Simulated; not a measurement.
This session for a scan of one input key of HgS, space group Fm-3m with the program, Python API holds a mistake.

Notebook, run cell by cell (the value of a cell's last expression is shown):

In [1]:
```python
from dataclasses import dataclass

import dft as az


@dataclass
class RunConfig:
    xc: str = "pbesol"
```

In [2]:
```python
settings = RunConfig()
```

In [3]:
```python
lattice = az.Lattice.of(
    (0.0, 2.790765, 2.790765),
    (2.790765, 0.0, 2.790765),
    (2.790765, 2.790765, 0.0),
)
sites = [
    ("Hg", (0.0, 0.0, 0.0)),
    ("S", (0.5, 0.5, 0.5)),
]
system = az.Crystal(lattice=lattice)
for symbol, position in sites:
    system = system.atom(symbol, position)
```

In [4]:
```python
[site.symbol for site in system.resolved().sites]
```
Out [4]:
```text
['Hg', 'S']
```

In [5]:
```python
setup = (
    system.calculation()
    .pseudopotentials("paw")
    .kpoints(8)
    .functional(settings.xc)
    .occupations(az.OccupationsMethod.FIXED)
    .band_table()
)
typed = setup.input()
rows = []
for value in [2, 6, 12]:
    edited = typed.set(az.key.scf.n_extra_bands, value)
    r = az.Session.from_dict(edited).plan().execute().report
    rows.append((value, r["free_energy_ev"], r["n_iterations"], len(r["eigenvalues_ev"][0]) if "eigenvalues_ev" in r else 0))
lines = [",".join(["extra bands", "F eV", "iterations", "bands listed"])] + [",".join(f"{v:.4f}" if isinstance(v, float) else str(v) for v in row) for row in rows]
print("\n".join(lines))
with open("edit.csv", "w") as handle:
    handle.write("\n".join(lines) + "\n")
print(edited.to_yaml())
```
```text
DeckWarning: basis.ecutwfc = 420 eV, auto-derived from the records' recommended cutoffs: set by Hg (normal level)
RunWarning: iter 1: σ=0 fill of 13 bands saw a band overlap (occupied 10.3712 eV > unoccupied 8.4328 eV) — on an unconverged iterate often a transient of an unconverged empty band; one that stands at the close is told there (band_overlap_at_count); if the run fails to converge, the spectrum is likely genuinely metallic at σ=0 — use a smearing of finite width or the tetrahedron method (which not [...]
RunWarning: the bands overlap at the fill by count (13 filled at each k-point of a channel): the highest filled level, 10.320298 eV at k-index 4, stands 1.9132 eV over the lowest empty one, 8.407112 eV at k-index 20, so that a fill of the lowest levels lies lower and no gap is reported. A metal, or a carrier in a host's bands, wants a smearing of finite width or the tetrahedron method [...]
extra bands,F eV,iterations,bands listed
2,-14552.9074,6,15
6,-14552.9074,6,19
12,-14552.9074,6,25
crystal:
  lattice:
    - [0.0, 2.790765, 2.790765]
    - [2.790765, 0.0, 2.790765]
    - [2.790765, 2.790765, 0.0]
  atoms:
    - { symbol: Hg, position: [0.0, 0.0, 0.0] }
    - { symbol: S, position: [0.5, 0.5, 0.5] }
kpoints:
  mp_grid:
    grid: [8, 8, 8]
hamiltonian:
  xc: pbesol
  pseudopotentials:
    kind: paw
scf:
  occupations:
    method: fixed
  n_extra_bands: 12
output:
  eigenvalues: true
```

No error stopped it. What is wrong with the input all the same?

The fault: fixed occupations, though the bands overlap at this level of theory. Mended:

```diff
--- before
+++ after
@@
     xc: str = "pbesol"
+    filling: str = "fermi_dirac"
+    width_ev: float = 0.05
 
@@
     .functional(settings.xc)
-    .occupations(az.OccupationsMethod.FIXED)
+    .occupations(settings.filling, width=settings.width_ev)
     .band_table()
```

The cells in order, each with its output:

```python
from dataclasses import dataclass

import dft as az


@dataclass
class RunConfig:
    xc: str = "pbesol"
    filling: str = "fermi_dirac"
    width_ev: float = 0.05
```

```python
settings = RunConfig()
```

```python
lattice = az.Lattice.of(
    (0.0, 2.790765, 2.790765),
    (2.790765, 0.0, 2.790765),
    (2.790765, 2.790765, 0.0),
)
sites = [
    ("Hg", (0.0, 0.0, 0.0)),
    ("S", (0.5, 0.5, 0.5)),
]
system = az.Crystal(lattice=lattice)
for symbol, position in sites:
    system = system.atom(symbol, position)
```

```python
[site.symbol for site in system.resolved().sites]
```

    ['Hg', 'S']

```python
setup = (
    system.calculation()
    .pseudopotentials("paw")
    .kpoints(8)
    .functional(settings.xc)
    .occupations(settings.filling, width=settings.width_ev)
    .band_table()
)
typed = setup.input()
rows = []
for value in [2, 6, 12]:
    edited = typed.set(az.key.scf.n_extra_bands, value)
    r = az.Session.from_dict(edited).plan().execute().report
    rows.append((value, r["free_energy_ev"], r["n_iterations"], len(r["eigenvalues_ev"][0]) if "eigenvalues_ev" in r else 0))
lines = [",".join(["extra bands", "F eV", "iterations", "bands listed"])] + [",".join(f"{v:.4f}" if isinstance(v, float) else str(v) for v in row) for row in rows]
print("\n".join(lines))
with open("edit.csv", "w") as handle:
    handle.write("\n".join(lines) + "\n")
print(edited.to_yaml())
```

    DeckWarning: basis.ecutwfc = 420 eV, auto-derived from the records' recommended cutoffs: set by Hg (normal level)
    extra bands,F eV,iterations,bands listed
    2,-14553.0041,6,15
    6,-14553.0041,6,19
    12,-14553.0041,6,25
    crystal:
      lattice:
        - [0.0, 2.790765, 2.790765]
        - [2.790765, 0.0, 2.790765]
        - [2.790765, 2.790765, 0.0]
      atoms:
        - { symbol: Hg, position: [0.0, 0.0, 0.0] }
        - { symbol: S, position: [0.5, 0.5, 0.5] }
    kpoints:
      mp_grid:
        grid: [8, 8, 8]
    hamiltonian:
      xc: pbesol
      pseudopotentials:
        kind: paw
    scf:
      occupations:
        method: fermi_dirac
        width: 0.05
      n_extra_bands: 12
    output:
      eigenvalues: true

Absolute energies stand on the zero of these potentials, so only differences at equal settings mean something. A total without «per atom» is that of the cell as typed. For a metal this k-point mesh is coarse: on a finer one energies can move by several to tens of meV an atom and pressures by half a GPa or more, differences at one mesh by less. Spin-orbit coupling, which matters for elements this heavy, is left out. The structure comes from a database of computed cells and needn't be a stable or known phase. Warnings are shown shortened and without file and line. Finished in 9.4 s on 1 thread of Arm Neoverse V2, with other jobs on the host, peak memory 0.36 GiB.
